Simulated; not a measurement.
LiAsSe₂ (from a published structure), relaxed with r2SCAN. It is monoclinic, Cc (No. 9); a = 12.490 Å, b = 5.614 Å, c = 5.618 Å, β = 112.7° in the conventional setting, 22.71 Å³ an atom. Li is surrounded by 6 Se at 2.78–2.99 Å; As is surrounded by 3 Se at 2.33–2.49 Å; Se is surrounded by 2 As at 2.48–2.49 Å and 2 Li at 2.80–2.99 Å; Se is surrounded by 1 As at 2.33 Å and 4 Li at 2.78–2.85 Å.

```
CELL_PARAMETERS angstrom
6.24506 -2.80722 0.02659
6.24506 2.80722 0.02659
-2.19433 0.00000 5.17203
ATOMIC_POSITIONS crystal
Li 0.26867 0.73375 0.00764
Li 0.73375 0.26867 0.50764
As 0.00234 0.56939 0.33597
As 0.56939 0.00234 0.83597
Se 0.95746 0.53033 0.73215
Se 0.53033 0.95746 0.23215
Se 0.22431 0.75091 0.48953
Se 0.75091 0.22431 0.98953
```

The questions ask for values computed with an electronic-structure code on this geometry. Computed at 0 K without zero-point motion; no magnetic order is allowed.

Given (6×6×6 mesh): The r2SCAN gap is indirect, 0.91 eV (k = (-0.083, 0.464, -3/8) to Γ–C (0.86 of the way from Γ)), below the direct gap of 1.05 eV at Γ–C (0.86 of the way from Γ).

Question: Estimate the gap with PBE+SOC on 6×6×6.

Answer: The PBE+SOC gap is indirect, 0.72 eV (k = (-0.083, 0.464, -3/8) to Γ–C (0.86 of the way from Γ)), below the direct gap of 0.85 eV at Γ–C (0.86 of the way from Γ). The gap differs by -0.19 eV from r2SCAN's.

Question: What does HSE06 give for the gap (4×4×4 mesh)?

Answer: The HSE06 gap is indirect, 1.27 eV (k = (-0.083, 0.464, -3/8) to Γ–C (0.86 of the way from Γ)), below the direct gap of 1.39 eV at Γ–C (0.86 of the way from Γ). The gap differs by +0.36 eV from r2SCAN's.

Question: What do these levels agree on?

Answer: All these functionals give a gap of the same kind, indirect.

Only the levels marked +SOC include spin-orbit coupling.

Where an edge lies off the special points, it is a point of the mesh or the k point where a search put PBE's edge or least direct gap, reused for the other functionals, whose own edges may lie a little apart.

Coordinates of k points refer to the reciprocal vectors of the primitive cell of the runs.

The meshes of the hybrids are coarse, so their gaps aren't converged to the digits shown.

PBE's own run along the path (0.83 eV) came before the search for the edges and missed one, so it isn't listed.

Wall times with 8 atoms in the input, where recorded: PBE band structure, 42 s; r2SCAN single point, 58 s; PBE relaxation, 3.1 min; r2SCAN relaxation, 4.9 min. They ran on 2 threads (processor not recorded). Launch command: `dft run input.yaml --threads 2 --pin off --max-ram 18432MiB --backend cpu --events-out ev --progress --plain --runs-dir out`. Each time covers all that its run computed. The program was a development build.
